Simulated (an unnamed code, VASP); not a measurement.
Two plane-wave programs on RbH

```
Rb H
1.0
     0.00000    3.02219    3.02219
     3.02219    0.00000    3.02219
     3.02219    3.02219    0.00000
Rb H
1 1
Direct
  0.00000 0.00000 0.00000
  0.50000 0.50000 0.50000
```

Alike in both runs: task single point; functional PBE; k mesh 8 × 8 × 8; occupations gaussian, width 0.02 eV; no spin polarisation.

|  | VASP | unnamed code |
| --- | --- | --- |
| version | VASP 6.6.1 | unnamed code |
| potentials or method | VASP PAW PBE potentials, release 64 (Rb_sv, H) | scalar-relativistic, plane waves, PAW |
| plane-wave cutoff (eV) | 520 | 420 |
| valence electrons in the cell | 10 | 10 |

```csv
,VASP,unnamed code,unnamed code less VASP
gap on the k mesh at the Fermi level (eV),2.92,2.92,+0.003
least direct gap on the mesh (eV),2.92,2.92,+0.003
pressure (GPa),0.0,0.0,+0.01
```

A k mesh can miss the band edges. A hybrid or GW would open this gap; PBE tends to underestimate it.

Run times:

|  | VASP | unnamed code |
| --- | --- | --- |
| wall time | not given | 10 s |
| run on | 1 core | 1 thread |
| processor | Intel Xeon 6975P-C (Granite Rapids) | Arm Neoverse V1 |
| launch command | `mpirun -np 1 vasp_std > vasp.out` | `dft run input.yaml --threads 1 --pin off --max-ram 2560MiB --backend cpu --events-out ev --progress --plain --runs-dir out` |

Each time is that of a single run on a shared host, so it is rough. A time includes anything else that the run computed. The unnamed code was a development build. These times show the scale of the cost.
